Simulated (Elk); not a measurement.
## A series in space group Fm-3m

All 4 crystals share space group Fm-3m (No. 225) and the same kinds of sites, 2 atoms in the primitive cell. They are database entries and needn't be the stable phases. The set is a selection: crystals with gaps under 0.25 eV or an unconverged potential were left out. Cells are as listed.

Quantity: Kohn-Sham gaps on a k mesh. Level: TB-mBJ, all-electron APW+lo in Elk 11.2.3 with local patches, scalar-relativistic. Semilocal means LDA or PBEsol, as marked.

```
crystal  cell (conventional)    k mesh  smearing (eV)  semilocal
     KI          a = 7.066 Å  12×12×12           0.03        LDA
    LiH          a = 4.074 Å  20×20×20           0.03        LDA
    LiF          a = 4.028 Å  20×20×20           0.03     PBEsol
   LiCl          a = 5.130 Å  16×16×16           0.03        LDA
```

**Question.** Rank them by TB-mBJ gap, lowest first.
A. LiF
B. KI
C. LiH
D. LiCl

**Answer.** C (5.03 eV), B (5.85 eV), D (8.53 eV), A (12.68 eV).

All values:

```json
{"crystal": "KI", "semilocal gap (eV)": "3.61", "TB-mBJ gap (eV)": "5.85", "c": "1.30"}
{"crystal": "LiH", "semilocal gap (eV)": "2.66", "TB-mBJ gap (eV)": "5.03", "c": "1.23"}
{"crystal": "LiF", "semilocal gap (eV)": "8.90", "TB-mBJ gap (eV)": "12.68", "c": "1.55"}
{"crystal": "LiCl", "semilocal gap (eV)": "5.99", "TB-mBJ gap (eV)": "8.53", "c": "1.34"}
```

Keep in mind: no spin-orbit coupling on heavy atoms (KI); TB-mBJ has no energy functional, levels alone carry meaning; an audit marked the listed cell as up to 0.3 per cent off later refinements (LiCl).

Run times: 8 timed runs behind this (inputs of 2 atoms) took 14 to 25 s of wall time each (median 18 s), on one thread of various AMD EPYC and Arm Neoverse processors. Launch command: `OMP_NUM_THREADS=1 elk`. The hosts were shared with other jobs.
